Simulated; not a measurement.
# SiO2: single point with PBE

SiO2:

```
Si O
1.0
     4.91656    0.00000    0.00000
    -2.45828    4.25786    0.00000
     0.00000    0.00000    5.43163
Si O
3 6
Direct
  0.46880 0.00000 0.66667
  0.53120 0.53120 0.00000
  0.00000 0.46880 0.33333
  0.73144 0.14454 0.45218
  0.85546 0.58690 0.11885
  0.41310 0.26856 0.78551
  0.26856 0.41310 0.21449
  0.58690 0.85546 0.88115
  0.14454 0.73144 0.54782
```

The cell comes from a database or a generator and needn't be the stable form of this composition.

| Item | Value |
| --- | --- |
| Program | unnamed code |
| Task | single point |
| Functional | PBE |
| Potentials or basis | built-in PAW |
| Cutoff | 420 eV (not typed: the program's choice for these potentials) |
| k mesh | 11 × 11 × 9 |
| Occupations | fermi-dirac, width 0.05 eV |
| Spin | no spin polarisation |

```
Pressure               : 5.6 GPa
Largest force          : 0.284 eV/Å
Band gap on the k mesh : 5.95 eV, indirect (least direct gap 6.25 eV)
```

Forces in eV/Å, atoms in the order of the input:
```
Si   0.050  0.000  0.000
Si  -0.025 -0.044  0.000
Si  -0.025  0.044  0.000
O    0.134 -0.205 -0.144
O    0.111  0.218 -0.144
O   -0.244 -0.013 -0.144
O    0.111 -0.218  0.144
O    0.134  0.205  0.144
O   -0.244  0.013  0.144
```

Stress tensor (GPa, compression positive):
```
5.62 0.00 0.00
0.00 5.62 0.00
0.00 0.00 5.43
```

Levels at points of the mesh, in eV from the valence-band top:
```
           k point  band 21  band 22  band 23  band 24  band 25  band 26  band 27  band 28
(0.00, 0.00, 0.00)    -1.00    -0.68    -0.30    -0.30     5.95     9.30     9.30     9.74
```

It took 8.4 s on 4 threads of Arm Neoverse V2, on a shared host, peak memory 0.6 GiB.

Caveat: odd divisions of the mesh miss points on the zone boundary, where band edges often lie, so the gap on the mesh can be too wide; the pressure holds a Pulay correction of +0.6 GPa for the finite cutoff. PBE gaps usually lie below the measured ones, often by a third to a half.
